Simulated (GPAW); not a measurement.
Runs of GPAW 26.7.0 on Bi. It takes space group Im-3m (No. 229, cubic). Conventional cell: a = 3.963 Å, b = 3.963 Å, c = 3.963 Å, α = 90.00°, β = 90.00°, γ = 90.00°. Bi (site symmetry m-3m) is surrounded by 8 Bi at 3.43 Å. This isn't the form of Bi at room conditions, which is rhombohedral.

```csv
task,level,potentials or basis,spin,cell,k mesh,smearing,band path,band points,optimizer,fmax,max steps,gap on the mesh (eV),pressure (GPa),relaxed volume (Å³/atom)
single point,PBE,"GPAW PAW data sets (gpaw-data 1.2.1), pw",off,as given,9 × 9 × 9,gaussian 0.024 eV,-,-,-,-,-,none,(b),-
band structure,revPBE,"the program's PAW data sets (release 1.2.1) made for this functional, pw",off,as given,9 × 9 × 9,fermi-dirac 0.05 eV,"GHNGPH,PN",100,-,-,-,-,1.8,-
relaxation of cell and atoms,revPBE+D4,"the program's PAW data sets (release 1.2.1) made for this functional, pw",off,relaxed,9 × 9 × 9,fermi-dirac 0.05 eV,-,-,LBFGS,0.02 eV/Å,60,none,0.0,29.94
band structure,LDA,"the program's PAW data sets (release 1.2.1) made for this functional, pw",off,as given,9 × 9 × 9,fermi-dirac 0.05 eV,"GHNGPH,PN",100,-,-,-,-,(a),-
relaxation of cell and atoms,PBEsol+D3(BJ),"PAW data sets generated in the run's folder for this functional, pw",off,relaxed to 1 GPa,9 × 9 × 9,fermi-dirac 0.05 eV,-,-,FIRE,0.01 eV/Å,40,none,0.9,-
band structure,PBEsol,"PAW data sets generated in the run's folder for this functional, pw","SOC, no magnetisation",as given,7 × 7 × 7,fermi-dirac 0.05 eV,"GHNGPH,PN",80,-,-,-,-,-1.1,-
relaxation of cell and atoms,RPBE+D4,"the program's PAW data sets (release 1.2.1) made for this functional, pw",off,relaxed,9 × 9 × 9,fermi-dirac 0.05 eV,-,-,LBFGS,0.02 eV/Å,60,none,0.0,29.81
band structure,PBEsol,"PAW data sets generated in the run's folder for this functional, pw",off,as given,9 × 9 × 9,fermi-dirac 0.05 eV,"GHNGPH,PN",80,-,-,-,-,-2.1,-
```

Alike in all rows: cutoff (eV) 600.

Question: Fill in the values left out.

Answer: (a) -3.4; (b) 0.7.

Caveats: spin-orbit coupling is left out, which moves the levels of the heavy elements (some runs); the real-space grid changes only in steps as the cell moves (some runs); pairwise dispersion overbinds metals, which lowers pressure and volume (some runs); spin-orbit coupling was added after a scalar SCF, so levels and gaps hold it while energy, forces, pressure and moments don't (some runs); this program's spin-orbit splittings come out too wide for heavy elements (some runs).

A k mesh can miss the band edges, and rows without SOC leave out spin-orbit coupling on Bi.

A gap of «none» marks a metal or a gap under the smearing width.

Wall-clock times: PBE single point, 8.4 s; PBEsol band structure (2 runs), 20 to 22 s each; LDA band structure, 22 s; revPBE band structure, 22 s; revPBE+D4 cell relaxation, 24 s; RPBE+D4 cell relaxation, 26 s; PBEsol+D3(BJ) cell relaxation, 2 min. They ran on one thread of Arm Neoverse V1. This isn't a like-for-like benchmark. The hosts were shared with other jobs, which can slow a run.
